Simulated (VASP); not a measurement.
# Na2S (P6_3/mmc) in VASP: single point with PBE

Aim: the single point of Na2S with PBE.

Everything below comes from runs of VASP 6.6.1. Logs are shortened: lines on timing, memory, paths and dates and some standing lists are left out, and cuts for length are marked.

## Step 1: The cell of the first run

The structure is hexagonal, space group P6_3/mmc (No. 194). The conventional cell has a = 4.664 Å, b = 4.664 Å, c = 6.636 Å, α = 90.00°, β = 90.00°, γ = 120.00°. Na (site symmetry -6m2) has 3 S at 2.69 Å as nearest neighbours. Na (site symmetry -3m) has 8 Na at 3.16 to 3.32 Å and 6 S at 3.16 Å as nearest neighbours. Around S (site symmetry -6m2) lie 3 Na at 2.69 Å.

The cell comes from a database or a generator and needn't be the stable form of this composition.

## Step 2: Single point, PBE (the relaxed cell repeated 3 times, on the trajectory's mesh)

File INCAR:

```
PREC = Accurate ; ENCUT = 520
EDIFF = 1E-6 ; ISMEAR = 0
SIGMA = 0.1 ; LREAL = Auto
LASPH = True ; NELM = 100
ALGO = Fast ; ISIF = 2
LWAVE = False ; LCHARG = False
GGA = PE ; ISYM = 0
NBANDS = 75
```

File KPOINTS:

```
Automatic mesh
0
Gamma
  2 2 2
  0.5 0.5 0.5
```

File POSCAR:

```
Na2S
1.0
    6.9953010549     -4.0387389471      0.0000000000
    6.9953010549      4.0387389471      0.0000000000
    4.6635340366      0.0000000000      6.6359800000
Na S
12 6
Direct
    0.4166666667      0.0833333333      0.7500000000
    0.7500000000      0.4166666667      0.7500000000
    0.0833333333      0.7500000000      0.7500000000
    0.9166666667      0.2500000000      0.2500000000
    0.2500000000      0.5833333333      0.2500000000
    0.5833333333      0.9166666667      0.2500000000
    0.8333333333      0.8333333333      0.5000000000
    0.1666666667      0.1666666667      0.5000000000
    0.5000000000      0.5000000000      0.5000000000
    0.0000000000      0.0000000000      0.0000000000
    0.3333333333      0.3333333333      0.0000000000
    0.6666666667      0.6666666667      0.0000000000
    0.5833333333      0.2500000000      0.2500000000
    0.9166666667      0.5833333333      0.2500000000
    0.2500000000      0.9166666667      0.2500000000
    0.7500000000      0.0833333333      0.7500000000
    0.0833333333      0.4166666667      0.7500000000
    0.4166666667      0.7500000000      0.7500000000
```

Potentials or basis: VASP PAW PBE potentials, release 64 (Na_pv, S).

Started as:

```sh
cat potpaw_PBE.64/Na_pv/POTCAR potpaw_PBE.64/S/POTCAR > POTCAR
mpirun -np 1 vasp_std > vasp.out
```

OUTCAR:

```text
PREC = Accurate
   ENCUT = 520
   EDIFF = 1E-6
   ISMEAR = 0
   LREAL = Auto
   LASPH = True
   NELM = 100
   ISIF = 2
   GGA = PE
   ISYM = 0

 ion  position               nearest neighbor table
   1  0.417  0.083  0.750-  16 2.69  18 2.69  17 2.69
   2  0.750  0.417  0.750-  18 2.69  17 2.69  16 2.69
   3  0.083  0.750  0.750-  16 2.69  17 2.69  18 2.69
   4  0.917  0.250  0.250-  15 2.69  14 2.69  13 2.69
   5  0.250  0.583  0.250-  13 2.69  14 2.69  15 2.69
   6  0.583  0.917  0.250-  13 2.69  15 2.69  14 2.69
   7  0.833  0.833  0.500-
   8  0.167  0.167  0.500-
   9  0.500  0.500  0.500-
  10  0.000  0.000  0.000-
  11  0.333  0.333  0.000-
  12  0.667  0.667  0.000-
  13  0.583  0.250  0.250-   5 2.69   6 2.69   4 2.69
  14  0.917  0.583  0.250-   4 2.69   5 2.69   6 2.69
  15  0.250  0.917  0.250-   4 2.69   6 2.69   5 2.69
  16  0.750  0.083  0.750-   3 2.69   1 2.69   2 2.69
  17  0.083  0.417  0.750-   2 2.69   3 2.69   1 2.69
  18  0.417  0.750  0.750-   2 2.69   1 2.69   3 2.69

IMPORTANT INFORMATION: All symmetrisations will be switched off!
NOSYMM: (Re-)initialisation of all symmetry stuff for point group C_1.

----------------------------------------------------------------------------------------

                                     Primitive cell

  volume of cell :     374.9620

  direct lattice vectors                    reciprocal lattice vectors
     6.995301055 -4.038738947  0.000000000     0.071476552 -0.123801020 -0.050231214
     6.995301055  4.038738947  0.000000000     0.071476552  0.123801020 -0.050231214
     4.663534037  0.000000000  6.635980000     0.000000000  0.000000000  0.150693643

  length of vectors
     8.077477894  8.077477894  8.110781730     0.151521500  0.151521500  0.150693643

  position of ions in fractional coordinates (direct lattice)
     0.416666667  0.083333333  0.750000000
     0.750000000  0.416666667  0.750000000
     0.083333333  0.750000000  0.750000000
     0.916666667  0.250000000  0.250000000
     0.250000000  0.583333333  0.250000000
     0.583333333  0.916666667  0.250000000
[... 10 lines left out ...]
     0.083333333  0.416666667  0.750000000
     0.416666667  0.750000000  0.750000000

  ion indices of the primitive-cell ions
   primitive index   ion index
                 1           1
                 2           2
                 3           3
                 4           4
                 5           5
                 6           6
[... 10 lines left out ...]
                17          17
                18          18

[... 63 lines left out ...]
   NFREE  =      0    steps in history (QN), initial steepest desc. (CG)
   ISIF   =      2    stress and relaxation
   ISYM   =      0    0-nonsym 1-usesym 2-fastsym
   POTIM  = 0.5000    time-step for ionic-motion
   TEBEG  =    0.0;   TEEND  =   0.0 temperature during run
   PSTRESS=    0.0 pullay stress
   NELECT =     120.0000    total number of electrons
   NUPDOWN=      -1.0000    fix difference up-down
   EMIN   =  10.00;   EMAX   =-10.00  energy-range for DOS
   EFERMI =   0.00;   METHOD = LEGACY
   ISMEAR =     0;   SIGMA  =   0.10  broadening in eV -4-tet -1-fermi 0-gaus
   EFERMI_NEDOS =   21; number of points for ismear=-14 and -15
   IALGO  =     68    algorithm
   IMIX   =      4    mixing-type and parameters
     AMIX     =   0.40;   BMIX     =  1.00
     AMIX_MAG =   1.60;   BMIX_MAG =  1.00
  volume/ion in A,a.u.               =      20.83       140.58
  Fermi-wavevector in a.u.,A,eV,Ry     =   1.119798  2.116110 17.060977  1.253946
  Thomas-Fermi vector in A             =   2.256439
   LORBIT       =      0    0 simple, 1 ext, 2 COOP (PROOUT), +10 PAW based schemes
   GGA     = PE    functional components
   LHFCALC =     F    Hartree Fock is set to
   AEXX    =    0.0000 exact exchange contribution
   IVDW    =     0    specifies the selected vdW correction
   LEPSILON=     F    determine dielectric tensor
   LRPA    =     F    only Hartree local field effects (RPA)
 non-spin polarized calculation
 RMM-DIIS sequential band-by-band and
 Gauss-broadening in eV      SIGMA  =   0.10
  energy-cutoff  :      520.00
  volume of cell :      374.96
 maximum number of plane-waves:     10105
   NGX = 31   NGY = 31   NGZ = 31

 number of electron     119.9999939 magnetization

 Free energy of the ion-electron system (eV)
  ---------------------------------------------------
  ext. energy  EPLUGINS =         0.00000000
  ---------------------------------------------------
  free energy    TOTEN  =       -58.00604196 eV

  energy without entropy =      -58.00604196  energy(sigma->0) =      -58.00604196

 E-fermi :   1.9181     XC(G=0):  -8.4423

 val. band max:        1.4128919583   @ k =   0.0000   0.2500   0.0000
 cond. band min:       3.9268877745   @ k =   0.0000   0.2500   0.0000
 fundamental gap:      2.5139958162
 Fermi energy:         1.9180992309

 k-point     1 :       0.2500    0.2500    0.2500
  band No.  band energies     occupation
      1     -22.1303      2.00000
      2     -22.1235      2.00000
      3     -22.1094      2.00000
      4     -22.0930      2.00000
      5     -22.0787      2.00000
      6     -22.0712      2.00000
[... 889 lines left out ...]
     71       7.5593      0.00000
     72       7.6467      0.00000
 [bands above 72 left out]

------------------------ aborting loop because EDIFF is reached ----------------------------------------

  FORCE on cell =-STRESS in cart. coord.  units (eV):
  Direction    XX          YY          ZZ          XY          YZ          ZX
  --------------------------------------------------------------------------------------
  -------------------------------------------------------------------------------------
  Total        0.0061964      0.0051333     -0.0215669     -0.0000705      0.0000078      0.0003268
  in kB        0.0264764      0.0219343     -0.0921533     -0.0003013      0.0000334      0.0013963
  external PRESSURE =      -0.0145809 kB  Pullay stress =       0.0000000 kB

 VOLUME and BASIS-vectors are now :
 -----------------------------------------------------------------------------
  energy-cutoff  :      520.00
  volume of cell :      374.96
      direct lattice vectors                 reciprocal lattice vectors
     6.995301055 -4.038738947  0.000000000     0.071476552 -0.123801020 -0.050231214
     6.995301055  4.038738947  0.000000000     0.071476552  0.123801020 -0.050231214
     4.663534037  0.000000000  6.635980000     0.000000000  0.000000000  0.150693643

 POSITION                                       TOTAL-FORCE (eV/Angst)
 -----------------------------------------------------------------------------------
      6.99530     -1.34625      4.97698        -0.000002      0.000009     -0.000006
     11.65884     -1.34625      4.97698         0.000006      0.000014     -0.000001
      9.32707      2.69249      4.97698         0.000001      0.000006     -0.000000
      9.32707     -2.69249      1.65899        -0.000000     -0.000013      0.000004
      6.99530      1.34625      1.65899        -0.000010     -0.000006     -0.000001
     11.65884      1.34625      1.65899        -0.000002     -0.000013      0.000003
[... 10 lines left out ...]
      6.99530      1.34625      4.97698        -0.000018     -0.000003      0.000005
     11.65884      1.34625      4.97698         0.000005     -0.000033      0.000005
 -----------------------------------------------------------------------------------
    total drift:                                0.000014      0.000000      0.000028

  FREE ENERGIE OF THE ION-ELECTRON SYSTEM (eV)
  ---------------------------------------------------
  free  energy   TOTEN  =       -58.0060419583 eV

  energy  without entropy=      -58.0060419583  energy(sigma->0) =      -58.00604196
```

OSZICAR:

```text
N       E                     dE             d eps       ncg     rms          rms(c)
DAV:   1     0.137029445243E+04    0.13703E+04   -0.58656E+04  1864   0.177E+03
DAV:   2     0.143338400365E+03   -0.12270E+04   -0.11921E+04  1808   0.487E+02
DAV:   3    -0.475825525689E+02   -0.19092E+03   -0.18459E+03  2134   0.190E+02
DAV:   4    -0.618350135747E+02   -0.14252E+02   -0.14144E+02  2072   0.439E+01
[... 13 lines left out ...]
RMM:  18    -0.580060682315E+02    0.34841E-03   -0.92168E-04  2263   0.494E-02    0.882E-02
RMM:  19    -0.580060519837E+02    0.16248E-04   -0.45899E-05  2148   0.138E-02    0.395E-02
RMM:  20    -0.580060461903E+02    0.57934E-05   -0.53446E-06  1844   0.577E-03    0.185E-02
RMM:  21    -0.580060420900E+02    0.41002E-05   -0.11436E-05  2057   0.627E-03    0.144E-02
RMM:  22    -0.580060419583E+02    0.13170E-06   -0.11467E-06  1420   0.358E-03
   1 F= -.58006042E+02 E0= -.58006042E+02  d E =-.116056E-12
```

It took 6.9 min on 1 thread of Intel Xeon 6975P-C (Granite Rapids), shared host; peak memory 0.58 GiB.

What came out:

```yaml
Free_energy: -58.0060 eV
Pressure: 0.0 GPa
Band_gap_on_the_k_mesh: 2.51 eV
```

Levels at points of the mesh, in eV from the valence-band top:
```
           k point  band 56  band 57  band 58  band 59  band 60  band 61  band 62  band 63  band 64  band 65
(0.25, 0.25, 0.25)    -0.59    -0.53    -0.40    -0.38     0.00     2.51     4.23     4.26     4.42     4.46
```

A k mesh can miss the band edges.
